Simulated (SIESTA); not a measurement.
Runs of SIESTA 5.4.2 on MgSe. It takes space group P6_3mc (No. 186, hexagonal). The conventional cell has a = 4.221 Å, b = 4.221 Å, c = 6.817 Å, α = 90.00°, β = 90.00°, γ = 120.00°. Se (site symmetry 3m) is surrounded by 4 Mg at 2.57 to 2.58 Å. Mg (site symmetry 3m) is surrounded by 4 Se at 2.57 to 2.58 Å. The cell comes from a database or a generator and needn't be the stable form of this composition.

| task | level | potentials or basis | gap on the mesh (eV) | pressure (GPa) | V0 of scaled cells (Å³/atom) | B0 (GPa) |
| --- | --- | --- | --- | --- | --- | --- |
| band structure | PBEsol | PseudoDojo 0.4 standard (PBEsol files), DZP (energy shift 0.003 Ry; two zetas on semicore shells) | 2.52 | 0.8 | - | - |
| equation of state | LDA | PseudoDojo 0.4 standard (LDA files), DZP (energy shift 0.003 Ry; two zetas on semicore shells) | - | - | 25.93 | 50 |
| equation of state | PBEsol | PseudoDojo 0.4 standard (PBEsol files), DZP (energy shift 0.003 Ry; two zetas on semicore shells) | - | - | (b) | (a) |
| band structure | LDA | PseudoDojo 0.4 standard (LDA files), DZP (energy shift 0.003 Ry; two zetas on semicore shells) | 2.41 | (c) | - | - |

Alike in all rows: no spin polarisation; cell as given; k mesh 7 × 7 × 4; smearing fermi-dirac 0.05 eV; grid cutoff 800 Ry; energy shift 0.003 Ry.

Task: Fill in the values left out.

Result: (a) 46; (b) 26.76; (c) -0.7.

Caveats: the basis of atomic orbitals isn't converged, which shifts pressures, moduli and gaps; the cell was scaled at fixed shape and fractional positions, which overstates the stiffness of a crystal with free parameters, most of all of layers and chains (some runs).

A k mesh can miss the band edges, and the runs leave out spin-orbit coupling on Se.

Not every run made on this cell is shown here.

Wall times with 4 atoms in the input: LDA band structure, 29 s; PBEsol band structure, 32 s; LDA equation of state, 3.5 min; PBEsol equation of state, 4.4 min. They ran on one thread of Arm Neoverse V1 or Arm Neoverse V2. The times give a sense of scale, and aren't a controlled comparison. The hosts were shared with other jobs, which can slow a run.
